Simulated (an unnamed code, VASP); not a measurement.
## Two plane-wave programs on MnH2O2 (Pyrochroite)

INCAR

```
PREC = Accurate
ENCUT = 520
EDIFF = 1E-7
ISMEAR = -1
SIGMA = 0.05
LREAL = F
LASPH = T
NELM = 120
ALGO = Normal
ISIF = 2
LWAVE = F
LCHARG = F
ISPIN = 2
MAGMOM = 4 0 0 0 0
LORBIT = 11
LMAXMIX = 4
GGA = PE
NBANDS = 26
```

The input KPOINTS:

```
regular mesh
0
Gamma
  9 9 6
```

The input POSCAR:

```
MnH2O2
1.0
    3.3137416729      0.0000000000      0.0000000000
   -1.6568708364      2.8697844703      0.0000000000
    0.0000000000      0.0000000000      4.5678654445
Mn O H
1 2 2
Direct
    0.0000000000      0.0000000000      0.0000000000
    0.6666666667      0.3333333333      0.7740000000
    0.3333333333      0.6666666667      0.2260000000
    0.6666666667      0.3333333333      0.5540000000
    0.3333333333      0.6666666667      0.4460000000
```

input.yaml

```yaml
crystal:
  lattice:
    - [3.3137416729, 0.0, 0.0]
    - [-1.6568708364, 2.8697844703, 0.0]
    - [0.0, 0.0, 4.5678654445]
  atoms:
    - { symbol: Mn, position: [0.0, 0.0, 0.0], spin: 4.0 }
    - { symbol: O, position: [0.6666666667, 0.3333333333, 0.774] }
    - { symbol: O, position: [0.3333333333, 0.6666666667, 0.226] }
    - { symbol: H, position: [0.6666666667, 0.3333333333, 0.554] }
    - { symbol: H, position: [0.3333333333, 0.6666666667, 0.446] }
hamiltonian:
  xc: pbe
  pseudopotentials: { kind: paw }
magnetization:
  spin_polarized: true
kpoints:
  mp_grid: { grid: [9, 9, 6] }
scf:
  occupations: { method: fermi_dirac, width: 0.05 }
output:
  forces: true
  stress: true
  eigenvalues: true
```

Change from the starting cell: volume scaled by 1.06.

Alike in both runs: task single point; functional PBE; k mesh 9 × 9 × 6; occupations fermi-dirac, width 0.05 eV; collinear spin, ferromagnetic start.

|  | VASP | unnamed code |
| --- | --- | --- |
| version | VASP 6.6.1 | unnamed code |
| potentials or method | VASP PAW PBE potentials, release 64 (Mn_pv, O, H) | unnamed-code PAW |
| plane-wave cutoff (eV) | 520 | 420 |
| valence electrons in the cell | 27 | 29 |

VASP gave:

| Quantity | Value |
| --- | --- |
| gap on the k mesh at the Fermi level (eV) | 0.32 |
| least direct gap on the mesh (eV) | 0.47 |
| pressure (GPa) | 2.4 |
| largest component of the traceless stress (GPa) | 5.84 |
| rms of the force components (eV/Å) | 0.717 |
| net moment per atom (μB) | 1.00 |
| size of the moment on the site where the two differ most (μB) | 4.50 |

Question: Estimate the unnamed code's values.

Answer: gap on the k mesh at the Fermi level (eV): 0.30; least direct gap on the mesh (eV): 0.46; pressure (GPa): 2.3; largest component of the traceless stress (GPa): 6.28; rms of the force components (eV/Å): 0.752; net moment per atom (μB): 1.00; size of the moment on the site where the two differ most (μB): 4.17.

Site moments also hang on the region over which each program counts them. Atom by atom the forces differ by 0.037 eV/Å (rms over components). The two sets of potentials don't hold the same shells in valence.

Caveats: a cell with one magnetic atom can't hold antiferromagnetic order, which such compounds often take; forces of over 1 eV/Å show positions far from the minimum, so gaps and moduli don't describe the material at rest; an odd mesh through Γ misses points on the zone boundary, where band edges often lie (VASP); odd divisions of the mesh miss points on the zone boundary, where band edges often lie, so the gap on the mesh can be too wide (unnamed code); the pressure holds a Pulay correction of +0.7 GPa for the finite cutoff (unnamed code).

Cost of the runs:

|  | VASP | unnamed code |
| --- | --- | --- |
| wall time | not given | 5.4 s |
| run on | 1 core | 2 threads |
| processor | AMD EPYC 9R45 (Zen 5) | Intel Xeon at 2.7 GHz |
| launch command | `mpirun -np 1 vasp_std > vasp.out` | `dft run input.yaml --threads 2 --pin off --max-ram 5120MiB --backend cpu --events-out ev --progress --plain --runs-dir out` |

Each run was timed once on a host shared with other jobs, which can slow it. A time includes anything else that the run computed. The unnamed code was a development build. These times show the scale of the cost.
